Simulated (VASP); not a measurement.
# Find the fault: K, spin susceptibility from a Zeeman field

K, Im-3m (no. 229), 1 atom in the cell. PBEsol, Zeeman field on the spins; PAW potentials K_sv (PBE set).

The run ends normally, but its results are wrong: spin response 0.2 in place of 1.946 muB per atom per eV; stoner enhancement 1 in place of 2.115.

The input:

INCAR.step1:
```
ALGO = Normal ; EDIFF = 1E-7
ENCUT = 430 ; GGA = PS
ISMEAR = 1 ; ISPIN = 2
LASPH = True ; LCHARG = True
LMAXMIX = 4 ; LORBIT = 11
LREAL = False ; LWAVE = False
MAGMOM = 1*0 ; NBANDS = 12
NELM = 60 ; PREC = Accurate
SIGMA = 0.1
```

INCAR.step2, as INCAR.step1 but for:
```
- LCHARG = True
+ BEXT = -5
+ ICHARG = 11
+ LCHARG = False
```

INCAR.step3, as INCAR.step2 but for:
```
- BEXT = -5
+ BEXT = 5
```

INCAR.step4, as INCAR.step3 but for:
```
- BEXT = 5
- ICHARG = 11
+ BEXT = -5
+ ICHARG = 1
```

INCAR.step5, as INCAR.step4 but for:
```
- BEXT = -5
+ BEXT = 5
```

KPOINTS:
```
Automatic mesh
0
Gamma
  13 13 13
  0 0 0
```

POSCAR:
```
K
1.0
   -2.6975585167      2.6975585167      2.6975585167
    2.6975585167     -2.6975585167      2.6975585167
    2.6975585167      2.6975585167     -2.6975585167
K
1
Direct
    0.0000000000      0.0000000000      0.0000000000
```

Commands (each step's output is kept before the next begins):
```
cat potpaw_PBE.64/K_sv/POTCAR > POTCAR
cp INCAR.step1 INCAR
mpirun -np 4 vasp_std > vasp.out
cp INCAR.step2 INCAR
mpirun -np 4 vasp_std > vasp.out
cp INCAR.step3 INCAR
mpirun -np 4 vasp_std > vasp.out
cp INCAR.step4 INCAR
mpirun -np 4 vasp_std > vasp.out
cp INCAR.step5 INCAR
mpirun -np 4 vasp_std > vasp.out
```

## Answer

Cause: field typed in tesla, read as eV. BEXT is an energy in eV, and a field of one tesla is only some hundred-thousandths of an eV for a spin.

Changes that mend it:
```
(step 2)
- BEXT = -5
+ BEXT = -0.01
(step 3)
- BEXT = 5
+ BEXT = 0.01
(step 4)
- BEXT = -5
+ BEXT = -0.01
(step 5)
- BEXT = 5
+ BEXT = 0.01
```

The faulty run was also given a lower NELM, to keep it short.

The working inputs serve as the yardstick here. Their own meshes and cutoffs needn't be converged.

Timing: 3 timed runs behind this took 83 s to 52 min of wall time each, on 4 MPI ranks of AMD EPYC 7R43 (Zen 3). Among them: PBEsol relaxation, 52 min. The hosts were shared, so the times are rough.
